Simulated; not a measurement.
# Calculated 17O NMR of the central transition for NaCaAlSi₂O₇

Cell: a computed structure from the Materials Project (it need not be an observed phase), atoms as given.

```cif
data_NaCaAlSi2O7
_symmetry_space_group_name_H-M 'P2_1'
_symmetry_Int_Tables_number 4
_cell_length_a 5.1126
_cell_length_b 7.7101
_cell_length_c 7.7234
_cell_angle_alpha 90.000
_cell_angle_beta 91.286
_cell_angle_gamma 90.000
loop_
_atom_site_label
_atom_site_type_symbol
_atom_site_symmetry_multiplicity
_atom_site_Wyckoff_symbol
_atom_site_fract_x
_atom_site_fract_y
_atom_site_fract_z
Na Na 2 a 0.5119 0.8367 0.4204
Ca Ca 2 a 0.5191 0.1592 0.0992
Al Al 2 a 0.0018 0.4992 0.2497
Si7 Si 2 a 0.9525 0.6425 0.6110
Si9 Si 2 a 0.9531 0.3578 0.8959
O11 O 2 a 0.8264 0.5898 0.4214
O13 O 2 a 0.8011 0.4169 0.0754
O15 O 2 a 0.1828 0.6697 0.1536
O17 O 2 a 0.1947 0.3233 0.3267
O19 O 2 a 0.1718 0.9968 0.2499
O21 O 2 a 0.2655 0.6482 0.6266
O23 O 2 a 0.2672 0.3599 0.9130
```

One atom of each set is listed.

All values are calculated (DFT, r2SCAN, plane waves and PAW, scalar-relativistic, 500 eV cutoff, Γ-centred 5×3×3 k-points, Fermi–Dirac smearing 0.02 eV), not measured.

17O has I = 5/2 and Q = -25.58 mb (Pyykkö 2018); at 28.2 T its Larmor frequency is ν₀ = 162.8 MHz. Only the quadrupole interaction is simulated: positions count from each site's isotropic chemical shift, and J coupling is left out, as are shift anisotropy and dipolar coupling, which fast spinning averages.

Simulated pattern of one O site (fast magic-angle spinning, Gaussian broadening 0.04 kHz):

| offset (kHz) | height |
| --- | --- |
| -1.998 | 0 |
| -1.947 | 0 |
| -1.895 | 5 |
| -1.844 | 8 |
| -1.792 | 8 |
| -1.740 | 8 |
| -1.689 | 8 |
| -1.637 | 8 |
| -1.586 | 9 |
| -1.534 | 9 |
| -1.483 | 9 |
| -1.431 | 14 |
| -1.379 | 31 |
| -1.328 | 34 |
| -1.276 | 37 |
| -1.225 | 41 |
| -1.173 | 46 |
| -1.121 | 57 |
| -1.070 | 96 |
| -1.018 | 85 |
| -0.967 | 69 |
| -0.915 | 63 |
| -0.863 | 61 |
| -0.812 | 60 |
| -0.760 | 60 |
| -0.709 | 61 |
| -0.657 | 64 |
| -0.605 | 69 |
| -0.554 | 81 |
| -0.502 | 100 |
| -0.451 | 79 |
| -0.399 | 66 |
| -0.348 | 59 |
| -0.296 | 54 |
| -0.244 | 50 |
| -0.193 | 47 |
| -0.141 | 43 |
| -0.090 | 12 |
| -0.038 | 0 |
| 0.014 | 0 |

Q: Which |C_Q| and η does the pattern imply?

A: The pattern spans 1.80 kHz before broadening and its centre of gravity is at -0.778 kHz, which fixes P_Q; the places of the horns and steps fix η. That gives P_Q = 4.59 MHz, |C_Q| = 4.49 MHz and η = 0.38, the values that the calculation gives site O19 (2 Si at 1.67–1.69 Å, angle 135°; also 1 Ca at 2.48 Å, 1 Na at 2.49 Å). The other sites have |C_Q| = 3.63, 3.19, 3.35, 3.42, 2.65, 2.80 MHz. The sign of C_Q can't be read from the pattern.

At O19 V_zz runs parallel to the line that joins its two neighbours (within 2°).

At this cell the principal stresses reach 5 GPa in size with r2SCAN, which can matter for small gradients. The largest force is 0.7 eV/Å, so the atoms aren't at the calculated equilibrium and relaxing them would move these values.

Hardware: 1 thread of Arm Neoverse V1 (aarch64; 8 cores open to the job, memory cap 2.5 GiB, no GPU), a shared host with a load of 0.7 a core. Wall time 3.2 min, CPU time 3.2 min, peak memory 1.2 GiB.
